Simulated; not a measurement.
Input and command of a calculation (plane waves; scalar-relativistic PAW potentials unless the input names others):

```yaml
crystal:
  lattice:
    - [2.9036957655, 0.0, 0.0]
    - [-1.4518478828, 2.5146742978, 0.0]
    - [0.0, 0.0, 28.4956926574]
  atoms:
    - { symbol: Ag, position: [0.6666666667, 0.3333333333, 0.2982906961] }
    - { symbol: Ag, position: [0.3333333333, 0.6666666667, 0.3815988366] }
    - { symbol: Ag, position: [0.6666666667, 0.3333333333, 0.4641751603] }
    - { symbol: Ag, position: [0.3333333333, 0.6666666667, 0.5467483729] }
    - { symbol: Ag, position: [0.6666666667, 0.3333333333, 0.6303000642] }
    - { symbol: C, position: [0.6666666667, 0.8333333333, 0.7561789017] }
basis:
  ecutwfc: 500
  ecutrho_ratio: 2
kpoints:
  mp_grid: { grid: [12, 12, 1] }
hamiltonian:
  xc: r2scan
scf:
  occupations: { method: gaussian, width: 0.1 }
  max_iter: 100
output:
  forces: true
  eigenvalues: true
  stress: true
efield:
  axis: 3
  dipole_correction: true
  ramp_width: 0.04
```

```bash
dft run input.yaml --threads 4 --pin off --max-ram 10240MiB --backend cpu --events-out ev --progress --plain --runs-dir out
```

Abridged log:
```
Warning: basis.ecutrho_ratio = 2 (ecutrho = 1000 eV) is below the records' recommended 2000 eV
Basis set: ecut = 500 eV, 5275 PW (Γ), exchange–correlation on 72×72×720 points (64 copies of the dense FFT grid, shifted against one another)
Bands: 60, of which v1, the nominal top of the filled ones, is band 50 counted from 1 (49 counted from 0)
Symmetry: 2 space group operations
k-points: 43 of 144 (time reversal used)
SCF iter   1: F=—  HF=-38263.565750 eV  |F-HF|=—  |Δ(HF+E_count)|=         —  Δρ=1.21e-2  dr2=4.74e0  dr2_τ=4.74e-2  ethr=1.77e-3  p=-0.096 e·Å  D=-8.37e-2 V/Å  ΔV_dip=2.38 eV  dr2_dipole=3.53e0  V_vac-E_F(+/−)=6.61/4.23 eV  ⟨swp⟩=7.9  Hψ=10508  notcnv=0  defer=36
efield: sawtooth ramp at fractional position 0.0072 (placed from the atoms, in the widest stretch of the axis that holds none; the zero of the levels goes with the place), width 0.0400; the density the first Hamiltonian is built on has a dipole p = -0.096 e·Å; the dipole correction subtracts the counter field D = -8.37e-2 V/Å, which shifts the + side's vacuum level by +2.38 eV against the − side's; the planar-averaged density in the ramp window peaks in size at 5.6e-5 e/Å³
SCF iter   2: F=—  HF=-38263.534343 eV  |F-HF|=—  |Δ(HF+E_count)|=   3.14e-2  Δρ=9.37e-3  dr2=1.98e0  dr2_τ=4.78e-2  ethr=1.77e-3  p=-0.057 e·Å  D=-4.94e-2 V/Å  ΔV_dip=1.41 eV  dr2_dipole=1.33e0  V_vac-E_F(+/−)=6.01/4.60 eV  ⟨swp⟩=2.0  Hψ=3238  notcnv=0  defer=220
SCF iter   3: F=—  HF=-38263.490420 eV  |F-HF|=—  |Δ(HF+E_count)|=   4.39e-2  Δρ=1.07e-3  dr2=7.09e-3  dr2_τ=1.70e-4  ethr=1.77e-3  p=-0.066 e·Å  D=-5.78e-2 V/Å  ΔV_dip=1.65 eV  dr2_dipole=1.35e-3  V_vac-E_F(+/−)=6.09/4.45 eV  ⟨swp⟩=2.0  Hψ=3137  notcnv=0  defer=177
SCF iter   4: F=—  HF=-38263.493337 eV  |F-HF|=—  |Δ(HF+E_count)|=   2.92e-3  Δρ=1.50e-3  dr2=5.10e-3  dr2_τ=3.03e-4  ethr=7.17e-6  p=-0.063 e·Å  D=-5.51e-2 V/Å  ΔV_dip=1.57 eV  dr2_dipole=1.10e-3  V_vac-E_F(+/−)=6.05/4.48 eV  ⟨swp⟩=2.1  Hψ=4642  notcnv=0  defer=204
SCF iter   5: F=—  HF=-38263.492170 eV  |F-HF|=—  |Δ(HF+E_count)|=   1.17e-3  Δρ=2.62e-4  dr2=4.33e-4  dr2_τ=2.67e-6  ethr=5.15e-6  p=-0.064 e·Å  D=-5.55e-2 V/Å  ΔV_dip=1.58 eV  dr2_dipole=3.04e-4  V_vac-E_F(+/−)=6.05/4.47 eV  ⟨swp⟩=2.1  Hψ=3653  notcnv=0  defer=204
SCF iter   6: F=—  HF=-38263.492221 eV  |F-HF|=—  |Δ(HF+E_count)|=   5.07e-5  Δρ=8.22e-5  dr2=9.42e-5  dr2_τ=8.39e-7  ethr=4.38e-7  p=-0.064 e·Å  D=-5.55e-2 V/Å  ΔV_dip=1.58 eV  dr2_dipole=7.25e-5  V_vac-E_F(+/−)=6.05/4.47 eV  ⟨swp⟩=2.2  Hψ=3785  notcnv=0  defer=204
SCF iter   7: F=—  HF=-38263.492246 eV  |F-HF|=—  |Δ(HF+E_count)|=   2.54e-5  Δρ=4.08e-5  dr2=8.20e-6  dr2_τ=3.09e-7  ethr=9.51e-8  p=-0.064 e·Å  D=-5.55e-2 V/Å  ΔV_dip=1.58 eV  dr2_dipole=4.49e-6  V_vac-E_F(+/−)=6.05/4.47 eV  ⟨swp⟩=2.6  Hψ=4269  notcnv=0  defer=204
SCF iter   8: F=—  HF=-38263.492246 eV  |F-HF|=—  |Δ(HF+E_count)|=   8.40e-8  Δρ=1.43e-5  dr2=5.68e-7  dr2_τ=2.17e-8  ethr=8.28e-9  p=-0.064 e·Å  D=-5.55e-2 V/Å  ΔV_dip=1.58 eV  dr2_dipole=5.64e-8  V_vac-E_F(+/−)=6.05/4.47 eV  ⟨swp⟩=2.0  Hψ=3579  notcnv=0  defer=204
SCF iter   9: F=—  HF=-38263.492246 eV  |F-HF|=—  |Δ(HF+E_count)|=   1.67e-7  Δρ=8.92e-6  dr2=2.61e-7  dr2_τ=1.47e-8  ethr=1.01e-10  p=-0.064 e·Å  D=-5.55e-2 V/Å  ΔV_dip=1.58 eV  dr2_dipole=1.70e-8  V_vac-E_F(+/−)=6.05/4.47 eV  ⟨swp⟩=14.4  Hψ=12936  notcnv=0
SCF iter  10: F=-38263.492246 eV  HF=-38263.492246 eV  |F-HF|=1.15e-7  |Δ(HF+E_count)|=   2.11e-8  Δρ=2.80e-6  dr2=7.95e-8  dr2_τ=4.00e-10  ethr=1.01e-10  p=-0.064 e·Å  D=-5.55e-2 V/Å  ΔV_dip=1.58 eV  dr2_dipole=4.42e-8  V_vac-E_F(+/−)=6.05/4.47 eV  ⟨swp⟩=4.3  Hψ=10423  notcnv=0
WARN: efield: at this solve's end the planar-averaged density reaches -4.31e-5 e/Å³ inside the ramp window [0.9721, 0.0823] (bound 1e-5 e/Å³); the window's nearer edge stands 6.15 Å from this solve's nearest atom along the axis. Its work functions, free energy, forces, stress, dipole, levels and responses can be off, and this figure does not tell by how much. A short vacuum, a low `basis.ecutwfc` or `basis.ecutrho_ratio` and negative occupations (`scf.occupations.method`) can put density there. See the manual's quickstart, § The vacuum guard
SCF 1 converged in 10 iterations: F = -38263.492246 eV  dr2 = 7.95e-8
SCF converged after 10 iterations
Free energy (F): -38263.492246 eV
Harris-Foulkes:  -38263.492246 eV  (|F-HF|=1.15e-7)
Internal energy: -38263.478937 eV  (E = F + TS)
E sigma→0 (E₀):  -38263.485592 eV
Entropy (-TS):   -0.013309 eV (-2.218 meV/atom)
Fermi energy:    4.550182 eV
Dipole field:    D = -0.055266 V/Å  (p = -0.063549 e·Å, saw-weighted, corrected)
Work function:   Φ+ = 6.0449 eV   Φ− = 4.4701 eV
Levels:          The Fermi level and band energies are counted from a zero that moves with the ramp; work functions are not
Vacuum region:   at the solve's end the planar-averaged density reaches -4.31e-5 e/Å³ inside the ramp window [0.9721, 0.0823] (bound 1e-5 e/Å³)
--- Forces (eV/Å), atoms counted from 1 ---
  atom   1  Ag    -0.00017327    -0.00010004     0.00759550
  atom   2  Ag     0.00060831     0.00035121    -0.00876452
  atom   3  Ag    -0.00057824    -0.00033385    -0.00363965
  atom   4  Ag     0.00010644     0.00006146     0.08097610
  atom   5  Ag     0.00028826     0.00016643     0.27334804
  atom   6  C     -0.00026001    -0.00015012    -0.34922418
--- Stress (GPa, compression-positive) ---
       -3.462949       0.004654      -0.001359
        0.004654      -3.468323      -0.000784
       -0.001359      -0.000784      -1.057080
  P = ⅓ Tr σ = -2.6628 GPa (-26.628 kbar)
settings of this run that can trade accuracy for cost: basis.ecutrho_ratio < 4. Do not mix this run's numbers with those of runs without the same settings; the input reference describes each key
```

One setting here is unusual or wrong in general: a density cutoff too low for products of the waves, which reach up to 4 times the waves' cutoff (basis.ecutrho_ratio: not typed → 2). For this cell it did little harm to the result: the run converged in 10 SCF iterations (reference: 10) with an energy at zero smearing 0.55 meV/atom below the reference's, pressure -2.66 GPa (averaged over a cell that holds vacuum), largest force 0.349 eV/Å, no gap on the mesh. A reference run from the same start on usual settings converged with pressure -2.69 GPa (averaged over a cell that holds vacuum), largest force 0.349 eV/Å, no gap on the mesh.

Time: 26 s on 4 threads of Arm Neoverse V2, with other jobs on the host, peak memory 0.96 GiB.